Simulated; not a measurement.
**Structures of SiO$_{2}$: which is lowest?**

Plane-wave DFT with scalar-relativistic PAW potentials, cutoff 420 eV, Γ-centred meshes chosen by cell and gap, Gaussian smearing with energies taken to zero width. Every cell was relaxed (cell and atoms) in a run of its own, within the symmetry of its start. Functional: PBE+D3(BJ).

Relaxed structures (starts from databases or built by putting these elements on another compound's sites):
A. Fd-3m, 6 atoms in the computed cell, a = 7.445 Å; sites (symmetry × multiplicity) Si -43m × 8, O .-3m × 16; start: database
B. P3_221, 9 atoms in the computed cell, a = 4.918 Å, c = 5.423 Å; sites (symmetry × multiplicity) Si .2. × 3, O 1 × 6; start: database
C. Ibam, 6 atoms in the computed cell, a = 5.704 Å, b = 5.778 Å, c = 4.719 Å; sites (symmetry × multiplicity) Si 222 × 4, O ..m × 8; start: database
D. I-42d, 6 atoms in the computed cell, a = 4.900 Å, c = 7.336 Å; sites (symmetry × multiplicity) Si -4.. × 4, O .2. × 8; start: database

Q: Rank them by energy. Could pressure change the order?

A:
| structure | group | E − E(lowest) (meV/atom) | V (Å³/atom) | gap on mesh (eV) |
| --- | --- | --- | --- | --- |
| B | P3_221 | 0.0 | 12.62 | 5.83 |
| D | I-42d | 13.8 | 14.68 | 5.92 |
| A | Fd-3m | 46 | 17.19 | 5.40 |
| C | Ibam | 402 | 12.96 | 4.82 |

B is lowest, 14 meV/atom under D. The lowest is also the densest of these, so pressure wouldn't bring one of the others in at first order. Other structures may lie lower than all of these, and vibrations aren't counted.

Run times: 4 timed runs behind this (PBE+D3(BJ) cell relaxation; inputs of 6 to 9 atoms) took 9.8 to 80 s of wall time each, on 1 to 4 threads of Arm Neoverse V1 or Intel Xeon Platinum 8175M (Skylake/Cascade Lake), where recorded. Launch command of the longest: `dft run input.yaml --threads 1 --pin off --max-ram 2560MiB --backend cpu --events-out ev --progress --plain --runs-dir out`. Some hosts were shared with other jobs. The program was a development build.
